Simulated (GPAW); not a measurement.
Runs of GPAW 26.7.0 on BaTaO3. It takes space group Pm-3m (No. 221, cubic). Conventional cell: a = 4.131 Å, b = 4.131 Å, c = 4.131 Å, α = 90.00°, β = 90.00°, γ = 90.00°. Ta (site symmetry m-3m) is surrounded by 6 O at 2.07 Å. Ba (site symmetry m-3m) is surrounded by 12 O at 2.92 Å. O (site symmetry 4/mmm) is surrounded by 2 Ta at 2.07 Å. The cell comes from a database or a generator and needn't be the stable form of this composition.

```csv
level,gap on the mesh (eV),pressure (GPa),relaxed volume (Å³/atom)
PBEsol+D4,none,0.0,(b)
PBEsol,none,0.0,(a)
PBEsol+D3(BJ)+ATM,none,0.0,13.36
PBEsol+D3,none,0.0,13.43
PBEsol+D3(BJ),none,0.0,13.34
```

Alike in all rows: task relaxation of cell and atoms; potentials or basis PAW data sets generated in the run's folder for this functional, pw; no spin polarisation; cell relaxed; k mesh 6 × 6 × 6; cutoff (eV) 800; smearing fermi-dirac 0.05 eV.

Q: Estimate the missing entries.

A: (a) 13.56; (b) 13.46.

Caveats: the real-space grid changes only in steps as the cell moves; an odd number of electrons without spin polarisation forces a metal; a magnetic or distorted state may lie lower; pairwise dispersion overbinds metals, which lowers pressure and volume (some runs).

A k mesh can miss the band edges, and the runs leave out spin-orbit coupling on Ba, Ta.

A gap of «none» marks a metal or a gap under the smearing width.

Run times: 5 timed runs behind this (inputs of 5 atoms) took 2.4 to 2.5 min of wall time each (median 2.4 min), on one thread of Arm Neoverse V2. Of these: PBEsol cell relaxation, 2.4 min; PBEsol+D3 cell relaxation, 2.4 min; PBEsol+D3(BJ) cell relaxation, 2.4 min; PBEsol+D4 cell relaxation, 2.5 min. The times give a sense of scale, and aren't a controlled comparison. The hosts were shared, so the times are rough.
